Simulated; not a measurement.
## MgTe: stiffness from a series of strains

```xyz
4
Lattice="4.5400 0.0000 0.0000 -2.2700 3.9318 0.0000 0.0000 0.0000 7.3950" Properties=species:S:1:pos:R:3 pbc="T T T"
Mg    0.0000    2.6212    0.0000
Mg    2.2700    1.3106    3.6975
Te    0.0000    2.6212    2.7361
Te    2.2700    1.3106    6.4336
```

Atoms are numbered in the order listed.

The cell is COD entry 1538744, as deposited and not checked against the literature; nothing was relaxed.

No spin–orbit coupling, which matters for the heavy atoms here.

Method: DFT, PBEsol, all-electron LAPW, scalar-relativistic.

Sampling and basis: a Γ-centred 9×9×5 k mesh, Fermi–Dirac smearing of 0.03 eV, basis error target 0.5 meV/atom, no spin polarisation.

The strain is applied along the Cartesian axes of the cell as listed (the other components stay zero). Fractional coordinates are held (clamped ions).

σ is the change of stress from the unstrained cell, whose pressure is 0.44 GPa (positive in compression); in σ tension is positive, so slopes are stress–strain coefficients at that pressure.

Only quantities that a quadratic follows smoothly over the whole series are listed; rougher ones are left out.

| εxx = εyy | σzz (GPa) | σxx (GPa) |
| --- | --- | --- |
| -0.0300 | -1.11 | -3.29 |
| -0.0200 | -0.70 | -2.08 |
| -0.0100 | -0.34 | -0.98 |
| 0.0000 | 0.00 | 0.00 |
| 0.0100 | 0.31 | 0.88 |
| 0.0300 | 0.85 | 2.37 |

(1) Fit the series and read off the stiffness at zero strain.

(2) One run, at εxx = εyy = 0.0200, is withheld. Predict its row.

Answers

(1) Least-squares fits y = p0 + p1 x + p2 x² to the rows give σzz (GPa): p1 = 32.6, p2 = -140; σxx (GPa): p1 = 94.1, p2 = -510. So C13 + C23 = 33 GPa and C11 + C12 = 94 GPa, for these axes.

(2) The fits give 0.60, 1.68; the run gave 0.59, 1.67.

Run times: 7 timed runs behind this (inputs of 4 atoms) took 91 s to 2.4 min of wall time each (median 2.2 min), on one thread of various Arm Neoverse processors. Launch command: `dft run input.yaml --threads 1 --pin off --max-ram 6144MiB --backend cpu --events-out ev --progress --plain --runs-dir out`. The hosts were shared, and the program was a development build.
